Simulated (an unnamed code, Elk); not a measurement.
## Deep levels in Bi

```xyz
2
Lattice="3.3363 -3.0554 0.0000 3.3363 3.0554 0.0000 -1.1510 0.0000 3.0929" Properties=species:S:1:pos:R:3 pbc="T T T"
Bi    1.5087    0.0000    0.4608
Bi    4.0129    0.0000    2.6321
```

Atom numbers follow the list: Bi1, Bi2.

The structure is an experimental refinement, used without relaxation.

These are results of Elk 11.2.3 with local patches, DFT, PBE, all-electron APW+lo, Dirac cores, scalar-relativistic bands, not measurements.

Numerical set-up: a Γ-centred 8×8×11 k mesh, Fermi–Dirac smearing of 0.0272 eV, R·Kmax = 8 on the mean sphere radius, lmax = 10, no spin polarisation; the unnamed code's LAPW agrees with Elk's plain run of this crystal in finding no gap (where the two part, Elk's levels and gaps are left out).

Levels are Kohn–Sham eigenvalues in eV below the Fermi level. Cores are solved by the Dirac equation on point nuclei, without Breit or QED terms; the bands are scalar-relativistic. These are initial-state values: measured binding energies are usually larger (except deep s levels of the heaviest atoms), while splittings and shifts carry over better.

Task: List the core levels of Bi1.

Result: 1s 90518.7, 2s 16245.3, 2p1/2 15605.5, 2p3/2 13285.3, 3s 3917.6, 3p1/2 3629.1, 3p3/2 3109.6, 3d3/2 2638.1, 3d5/2 2527.9, 4s 895.87, 4p1/2 770.50, 4p3/2 642.47, 4d3/2 438.91, 4d5/2 415.02, 4f5/2 150.89, 4f7/2 145.40, 5s 153.04, 5p1/2 109.62, 5p3/2 84.98.

Task: What are the spin–orbit splittings of the core shells of Bi1?

Result: 2p 2320.2 eV, 3p 519.5 eV, 3d 110.2 eV, 4p 128.0 eV, 4d 23.9 eV, 4f 5.5 eV, 5p 24.6 eV.

Shifts from these values (positive: deeper below the Fermi level) under changes of the run:

```
               change  Bi1 1s (eV)  Bi1 5p3/2 (eV)
volume scaled by 1.03        -0.01           -0.02
volume scaled by 0.97        +0.02           +0.03
    functional PBEsol       -30.80           -0.11
volume scaled by 0.94        +0.04           +0.06
volume scaled by 0.98        +0.01           +0.02
volume scaled by 1.01        -0.01           -0.01
volume scaled by 1.04        -0.02           -0.03
volume scaled by 0.96        +0.02           +0.04
volume scaled by 0.99        +0.01           +0.01
volume scaled by 1.02        -0.01           -0.02
volume scaled by 1.06        -0.02           -0.04
```

Wall-clock times with 2 atoms in the input: unnamed code, 2.5 min, on one thread of Arm Neoverse N1 (where recorded). Some hosts were shared with other jobs. The unnamed code was a development build.
